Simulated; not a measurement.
Crystal: BaFeO3.

```
Ba Fe O
1.0
     4.02000    0.00000    0.00000
     0.00000    4.02000    0.00000
     0.00000    0.00000    4.02000
Ba Fe O
1 1 3
Cartesian
  0.0000 0.0000 0.0000
  2.0100 2.0100 2.0100
  2.0100 0.0000 2.0100
  0.0000 2.0100 2.0100
  2.0100 2.0100 0.0000
```

Base run:

- Program: an electronic-structure code
- Functional: r2SCAN
- Potentials or basis: built-in PAW
- Cutoff: 500 eV (not typed: the program's choice for these potentials)
- k mesh: 7 × 7 × 7
- Occupations: fermi-dirac, width 0.05 eV
- Spin: collinear spin, ferromagnetic start
- Starting moments: [0.0, 3.0, 0.0, 0.0, 0.0] μB

Its results: band gap on the k mesh none (metal or under the smearing width); pressure -8.5 GPa; net moment 4.00 μB per cell; site moments Ba +0.01; Fe +3.37; O +0.12 μB.

Question: The run is repeated on the same cell with these changes: functional from r2SCAN to LDA; cutoff from 500 eV (not typed: the program's choice for these potentials) to 420 eV (not typed: the program's choice for these potentials). What comes out?

Answer: Band gap on the k mesh none (metal or under the smearing width); pressure -17.3 GPa; net moment 3.83 μB per cell; site moments Ba +0.01; Fe +2.91; O +0.20 μB.

Caveats: spin-orbit coupling is left out, which moves the levels of the heavy elements; a cell with one magnetic atom can't hold antiferromagnetic order, which such compounds often take; semilocal functionals often make such compounds metallic where correlation or magnetic order opens a gap, which also shifts bond lengths; the PAW data sets come from PBE, with cores solved anew for the run's functional, which leaves a small shift of forces and pressure; the magnetic or orbital state may not be the lowest (some runs).

Wall time of the runs with 5 atoms in the input: r2SCAN band structure, 8.8 s on 2 threads of Intel Xeon 6975P-C (Granite Rapids); LDA band structure, 19 s on one thread of Intel Xeon at 2.3 GHz. Launch command of the longer: `dft run input.yaml --threads 1 --pin off --max-ram 3584MiB --backend cpu --events-out ev --progress --plain --runs-dir out`. Each time covers all that its run computed. The hosts were shared, so the times are rough. The program was a development build.
